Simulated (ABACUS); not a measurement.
The system is ZnCo3C.

```
CELL_PARAMETERS angstrom
3.72695 0.00000 0.00000
0.00000 3.72695 0.00000
0.00000 0.00000 3.72695
ATOMIC_POSITIONS crystal
Zn 0.00000 0.00000 0.00000
Co 0.50000 0.00000 0.50000
Co 0.50000 0.50000 0.00000
Co 0.00000 0.50000 0.50000
C 0.50000 0.50000 0.50000
```

The cell comes from a database or a generator and needn't be the stable form of this composition.

| Quantity | Value |
| --- | --- |
| Program | ABACUS 3.10.1 |
| Task | single point |
| Functional | PBE |
| Potentials or basis | PseudoDojo NC SR 0.4.1 PBE standard |
| Cutoff | 1320 eV |
| Density cutoff | 5279 eV |
| Basis | plane waves |
| k mesh | 7 × 7 × 7 |
| Occupations | fermi-dirac, width 0.05 eV |
| Spin | collinear spin, ferromagnetic start |
| Starting moments | [0.0, 2.0, 2.0, 2.0, 0.0] μB |

On this cell: largest force zero by symmetry; net moment 1.09 μB per cell; band gap on the k mesh none (metal or under the smearing width).

The same run follows on a disturbed copy (atoms moved at random, drawn with an rms of 0.05 Å):

```
Zn Co C
1.0
     3.72695    0.00000    0.00000
     0.00000    3.72695    0.00000
     0.00000    0.00000    3.72695
Zn Co C
1 3 1
Direct
  0.01674 0.00540 0.99866
  0.50598 0.99645 0.50633
  0.50248 0.51048 0.99868
  0.00953 0.50310 0.49548
  0.51122 0.50846 0.49654
```

Q: What changes?

A: The energy (extrapolated to zero smearing) moves by +6.3 meV/atom; largest force 0.941 eV/Å; net moment 1.09 μB per cell; band gap on the k mesh none (metal or under the smearing width).

Forces in eV/Å, atoms in the order of the input:
```
Zn  -0.253  0.036  0.037
Co   0.120  0.916 -0.180
Co   0.211 -0.251 -0.054
Co  -0.048 -0.055  0.105
C   -0.030 -0.646  0.092
```

Timing: of two timed runs behind this (PBE single point; inputs of 5 atoms), the shorter took 42 s of wall time and the longer 6.2 min, on 4 MPI ranks of AMD EPYC 7R13 (Zen 3). Launch command: `OMP_NUM_THREADS=1 mpirun -np 4 abacus > log`. The hosts were shared with other jobs.
